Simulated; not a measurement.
**Energy ranking of Mg2NF structures**

The calculation used an electronic-structure code, DFT PBE, scalar-relativistic, plane waves, PAW. All cells share a 420 eV cutoff and Γ-centred k meshes spaced at most 0.3 Å⁻¹ (0.19 for metals, 2π included).

All energies are static (0 K, no zero-point motion). The comparison covers the computed candidates alone. The k mesh leaves about 4 meV/atom of noise in metals. No run is spin-polarised.

```csv
#,started from,space group,atoms,V (Å³/atom),ΔE (meV/atom),gap on mesh (eV)
1,database cell,I4_1/amd (No. 141),8,11.3,0,2.15
2,"sites of a reported NaLi2N cell, changed",P6/mmm (No. 191),4,18.0,2684,0.00
```

The lowest structure: Space group I4_1/amd (No. 141), tetragonal, a = 4.218 Å, c = 10.180 Å. Mg has 2 F at 2.14 Å and 3 N at 2.14–2.16 Å; N is coordinated by 6 Mg at 2.14–2.16 Å; F is coordinated by 4 Mg at 2.14 Å. Its energy against the elements is -1.777 eV/atom. Formation energies are uncorrected and refer to the lowest elemental structures computed at the same level (F₂, N₂ as molecules).

```
Mg N F
1.0
    -2.10907    2.10907    5.09011
     2.10907   -2.10907    5.09011
     2.10907    2.10907   -5.09011
Mg N F
4 2 2
Cartesian
  0.0000 0.0000 2.9331
  2.1091 0.0000 0.3880
  2.1091 0.0000 4.7021
  0.0000 0.0000 7.2471
  0.0000 0.0000 5.0901
  2.1091 0.0000 2.5451
  0.0000 0.0000 0.0000
  0.0000 2.1091 2.5451
```

The second: Space group P6/mmm (No. 191), hexagonal, a = 4.648 Å, c = 3.842 Å. Mg has 3 F at 2.68 Å and 3 Mg at 2.68 Å; N has 2 F at 1.92 Å; around F lie 2 N at 1.92 Å.

Run times: 9 of the runs behind this (inputs of 2 to 8 atoms) took 3.8 to 46 s of wall time each (median 16 s), on 1 to 4 threads of Intel Xeon Platinum 8375C (Ice Lake) or Intel Xeon Platinum 8488C (Sapphire Rapids), where recorded. Among them: PBE relaxation (2 runs, 2 atoms), 25 s each on one thread; PBE cell relaxation (4 runs, 2 to 8 atoms), 14 to 46 s each on 1 to 4 threads. Each time covers all that its run computed. Some hosts were shared with other jobs. The program was a development build.
